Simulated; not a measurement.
# Calculated with an electronic-structure code: SrTl, vacancy hop by nudged elastic band

Input:

```yaml
crystal:
  lattice:
    - [8.129538, 0.0, 0.0]
    - [0.0, 8.129538, 0.0]
    - [0.0, 0.0, 8.129538]
  atoms:
    - { symbol: Sr, position: [-2.102e-05, -0.00194756, -0.00113875] }
    - { symbol: Sr, position: [0.0010209, -0.0015014, 0.50112239] }
    - { symbol: Tl, position: [0.24722174, 0.24836214, 0.74851599] }
    - { symbol: Sr, position: [-0.00126241, 0.50111061, -0.00114702] }
    - { symbol: Tl, position: [0.247061, 0.74742048, 0.25176696] }
    - { symbol: Sr, position: [-0.00148969, 0.50352024, 0.49861272] }
    - { symbol: Tl, position: [0.24853409, 0.74603335, 0.74507981] }
    - { symbol: Sr, position: [0.49685784, -0.00070289, -0.00194622] }
    - { symbol: Tl, position: [0.75418376, 0.25351487, 0.25056008] }
    - { symbol: Sr, position: [0.50177994, 0.00260643, 0.50635053] }
    - { symbol: Tl, position: [0.75009112, 0.25460371, 0.75476797] }
    - { symbol: Sr, position: [0.50442989, 0.50557635, 0.0001247] }
    - { symbol: Tl, position: [0.75015719, 0.74875545, 0.24937285] }
    - { symbol: Sr, position: [0.50050742, 0.4967251, 0.50681544] }
    - { symbol: Tl, position: [0.74749892, 0.75122382, 0.74942852] }
kpoints:
  mp_grid: { grid: [2, 2, 2] }
magnetization:
  spin_polarized: false
scf:
  occupations: { method: fermi_dirac, width: 0.05 }
hamiltonian:
  pseudopotentials: { kind: paw }
  xc: pbe
basis:
  ecutwfc: 420
neb:
  images: 5
  relax_end_points: true
  climbing: true
  f_tol: 0.1
  max_iterations: 40
  order_check: false
  final_atoms:
    - { symbol: Sr, position: [-2.102e-05, -0.00194756, -0.00113875] }
    - { symbol: Sr, position: [0.0010209, -0.0015014, 0.50112239] }
    - { symbol: Tl, position: [0.25040484, 0.24950818, 0.25218053] }
    - { symbol: Sr, position: [-0.00126241, 0.50111061, -0.00114702] }
    - { symbol: Tl, position: [0.247061, 0.74742048, 0.25176696] }
    - { symbol: Sr, position: [-0.00148969, 0.50352024, 0.49861272] }
    - { symbol: Tl, position: [0.24853409, 0.74603335, 0.74507981] }
    - { symbol: Sr, position: [0.49685784, -0.00070289, -0.00194622] }
    - { symbol: Tl, position: [0.75418376, 0.25351487, 0.25056008] }
    - { symbol: Sr, position: [0.50177994, 0.00260643, 0.50635053] }
    - { symbol: Tl, position: [0.75009112, 0.25460371, 0.75476797] }
    - { symbol: Sr, position: [0.50442989, 0.50557635, 0.0001247] }
    - { symbol: Tl, position: [0.75015719, 0.74875545, 0.24937285] }
    - { symbol: Sr, position: [0.50050742, 0.4967251, 0.50681544] }
    - { symbol: Tl, position: [0.74749892, 0.75122382, 0.74942852] }
```

The command:

```bash
dft run input.yaml --threads 4 --pin off --max-ram 8192MiB --backend cpu --events-out ev --progress --plain --runs-dir out
```

Origin of the cell: a database entry, scaled a little.

The cell is 2×2×2 cells of SrTl with one Tl taken out; atom 3 (Tl) hops into the empty site, 4.04 Å away before the end points are relaxed. All atoms were shaken by about 0.02 Å first.

Output (shortened):

```
Warning: neb: disabling space-group detection — the band's intermediate images generally break the endpoint symmetry, so no spatial operation reduces the k-mesh or symmetrises the density, ex […]
Pseudopotentials: kind: paw
Pseudopotential: Sr, paw, valence charge 10, recommended cutoff 420 eV (normal), Sr.paw
Pseudopotential: Tl, paw, valence charge 13, recommended cutoff 420 eV (normal), Tl.paw
Functional definition: PBE
  exchange = pbe_x(kappa = kappa, mu = beta*pi^2/3)
  correlation = pbe_c(beta = beta)
parallel-image band execution: 4 concurrent image workers
NEB image 0
Crystal: 15 atoms, lattice volume = 537.276 Å³
Basis set: ecut = 420 eV, 10443 PW (Γ), exchange–correlation on 120×120×120 points (8 copies of the dense FFT grid, shifted against one another)
Bands: 103, of which v1, the nominal top of the filled ones, is band 86 counted from 1 (85 counted from 0)
[… 6 lines left out …]
Initial density: superposition of atomic densities (neutral atoms: chi_scale 0, normalization atom), corrected by the library's trained network
Functional: x = pbe(κ = 0.804, μ = 0.219515), c = pbe(β = 0.066725)
SCF iter   1: F=—  HF=-108467.108225 eV  Δρ=3.08e-3  dr2=5.23e-1  defer=1
SCF iter   2: F=—  HF=-108467.073702 eV  Δρ=1.19e-3  dr2=4.30e-2  defer=29
SCF iter   3: F=—  HF=-108467.071452 eV  Δρ=6.61e-4  dr2=7.37e-3  defer=31
[… 4 lines left out …]
SCF iter   8: F=—  HF=-108467.070291 eV  Δρ=7.66e-6  dr2=9.26e-7  defer=31
SCF iter   9: F=—  HF=-108467.070291 eV  Δρ=2.25e-6  dr2=1.08e-7  defer=32
SCF iter  10: F=-108467.070291 eV  HF=-108467.070291 eV  Δρ=9.13e-7  dr2=2.92e-8
NEB iter   1: max|band force component| = 2.420e0 eV/Å  barrier→ = 2.7874 eV  barrier← = 2.8201 eV  Δτ_max = 0.2000 Å  (69 SCF iters)
NEB iter   2: max|band force component| = 8.865e-1 eV/Å  barrier→ = 1.8041 eV  barrier← = 1.8369 eV  Δτ_max = 0.1564 Å  (45 SCF iters)
NEB iter   3: max|band force component| = 3.269e-1 eV/Å  barrier→ = 1.3985 eV  barrier← = 1.4312 eV  CI = image 3  Δτ_max = 0.1887 Å  (41 SCF iters)
NEB iter   4: max|band force component| = 1.530e-1 eV/Å  barrier→ = 1.3055 eV  barrier← = 1.3382 eV  CI = image 3  Δτ_max = 0.1628 Å  (42 SCF iters)
NEB iter   5: max|band force component| = 1.042e-1 eV/Å  barrier→ = 1.2841 eV  barrier← = 1.3169 eV  CI = image 3  Δτ_max = 0.0674 Å  (37 SCF iters)
NEB iter   6: max|band force component| = 7.213e-2 eV/Å  barrier→ = 1.2740 eV  barrier← = 1.3067 eV  CI = image 3  Δτ_max = 0.0344 Å  (36 SCF iters)
NEB iter   7: max|band force component| = 7.410e-2 eV/Å  barrier→ = 1.2712 eV  barrier← = 1.3040 eV  CI = image 3  Δτ_max = 0.0000 Å  (7 SCF iters)
--- NEB band (7 images, 7 band iterations, 277 SCF iterations, 167 more in tests of the images' electronic states and relaxations of end points) ---
  forward barrier  = 1.271194 eV
  backward barrier = 1.303951 eV
  lagrangian_above_aufbau_ev (what the smearing adds, to first order; not taken off the barriers): saddle image -0.076717 eV, end points -0.042586 and -0.040911 eV
  climbing image's point = of an order that was not read
  energies are F+E_penalty+E_count in eV, relative to image 0
  image     s (Å)  Δ vs image 0  max|band force component| (eV/Å)
      0    0.0000      0.000000                                 —
      1    0.7331      0.247867                          3.803e-2
      2    1.4660      0.862114                          7.329e-2
  *   3    2.2097      1.271194                          2.143e-2
      4    3.0957      0.739021                          7.410e-2
      5    3.9771      0.099496                          7.213e-2
      6    4.8589     -0.032757                                 —
```

The converged band:

| image | path over all atoms (Å) | ΔF (eV) | Tl x | y | z (Å) |
| --- | --- | --- | --- | --- | --- |
| 0 | 0.00 | 0.000 | 2.23 | 1.83 | 6.09 |
| 1 | 0.73 | 0.248 | 2.09 | 1.81 | 5.49 |
| 2 | 1.47 | 0.862 | 2.05 | 1.85 | 4.81 |
| 3 | 2.21 | 1.271 | 2.03 | 1.87 | 4.07 |
| 4 | 3.10 | 0.739 | 2.03 | 1.84 | 3.20 |
| 5 | 3.98 | 0.099 | 1.95 | 1.81 | 2.43 |
| 6 | 4.86 | -0.033 | 1.85 | 1.82 | 2.08 |

Relaxed start, forces in eV/Å:

```xyz
15
Lattice="8.130 0.000 0.000 0.000 8.130 0.000 0.000 0.000 8.130" Properties=species:S:1:pos:R:3:forces:R:3 pbc="T T T" image=0
Sr    0.016    0.003   -0.039   -0.003    0.004   -0.006
Sr   -0.012    0.100    4.012   -0.005    0.008    0.010
Tl    2.228    1.834    6.091   -0.015    0.002   -0.001
Sr    0.152    3.979   -0.045    0.003   -0.008   -0.001
Tl    1.869    6.100    2.205   -0.002   -0.005    0.019
Sr   -0.012    4.036    4.115    0.005    0.004   -0.002
Tl    2.169    6.346    5.876    0.009    0.007   -0.017
Sr    4.057   -0.017    0.101    0.000    0.004    0.001
Tl    6.081    2.189    1.892    0.002    0.002    0.003
Sr    4.200    0.056    3.958   -0.007   -0.008    0.003
Tl    5.880    2.287    6.338    0.005   -0.004   -0.004
Sr    3.838    4.066    0.152    0.002   -0.006   -0.005
Tl    6.308    5.867    1.806   -0.002    0.003    0.007
Sr    4.024    4.062    4.034    0.001   -0.001   -0.002
Tl    5.919    5.880    6.316    0.007   -0.002   -0.005
```

Highest image (3), forces in eV/Å:

```xyz
15
Lattice="8.130 0.000 0.000 0.000 8.130 0.000 0.000 0.000 8.130" Properties=species:S:1:pos:R:3:forces:R:3 pbc="T T T" image=3
Sr    0.037    0.046    0.015   -0.002    0.009    0.000
Sr   -0.311   -0.194    4.097   -0.007    0.000   -0.021
Tl    2.034    1.866    4.074    0.000   -0.012    0.006
Sr    0.116    4.074   -0.021    0.005   -0.008    0.010
Tl    2.014    6.185    2.227    0.002    0.005    0.006
Sr   -0.188    4.206    4.055   -0.006    0.002    0.008
Tl    2.034    6.186    5.911    0.005    0.004   -0.001
Sr    4.031    0.042   -0.006   -0.004    0.013    0.002
Tl    6.095    2.134    1.903    0.005   -0.006    0.003
Sr    4.370   -0.202    4.049    0.004    0.001    0.005
Tl    6.091    2.133    6.233   -0.001   -0.001    0.004
Sr    3.946    4.082    0.032    0.001   -0.008   -0.011
Tl    6.125    6.015    1.719   -0.007   -0.005    0.021
Sr    4.251    4.209    4.086    0.005    0.005   -0.014
Tl    6.084    6.010    6.422    0.002    0.001   -0.018
```

Relaxed end, forces in eV/Å:

```xyz
15
Lattice="8.130 0.000 0.000 0.000 8.130 0.000 0.000 0.000 8.130" Properties=species:S:1:pos:R:3:forces:R:3 pbc="T T T" image=6
Sr   -0.071   -0.018   -0.038   -0.001   -0.002    0.000
Sr   -0.071    0.076    4.250    0.000    0.000   -0.001
Tl    1.847    1.819    2.082   -0.001   -0.002    0.001
Sr    0.178    4.140   -0.065    0.001   -0.001   -0.001
Tl    1.779    6.322    2.214   -0.001    0.001    0.000
Sr    0.127    3.941    4.198   -0.003    0.002   -0.003
Tl    2.250    6.058    5.918    0.000   -0.002    0.002
Sr    4.004    0.065   -0.054    0.000    0.000   -0.004
Tl    6.272    2.290    1.817    0.001    0.001    0.000
Sr    4.088    0.047    3.999    0.003    0.001    0.001
Tl    6.140    2.224    6.322    0.001   -0.002   -0.001
Sr    4.018    4.140    0.030    0.001    0.001   -0.001
Tl    6.314    5.883    2.255    0.001    0.000    0.003
Sr    3.991    3.889    4.001    0.002    0.000    0.000
Tl    5.877    5.921    5.849   -0.002    0.003    0.003
```

Barrier of this path: 1.27 eV forwards, 1.30 eV backwards, after 7 band iterations.

Caveats: no moments, though an odd count or open d shells may carry them; no spin-orbit coupling, though heavy elements are present; the k mesh is coarse if the cell is a metal; a small cell with a neutral vacancy and no spin, whose shape can make like sites unlike; the cell is held at a rescaled volume, and strain moves barriers; the hop was drawn among near neighbours and need not be the easiest path; few images and a loose tolerance, and neither the top nor the ends were tested for their order.

The run took 7.7 min on 4 threads of AMD EPYC 7R43 64-Core Processor (Zen 3) (shared host), peak memory 2.9 GiB, from the program's own first density.
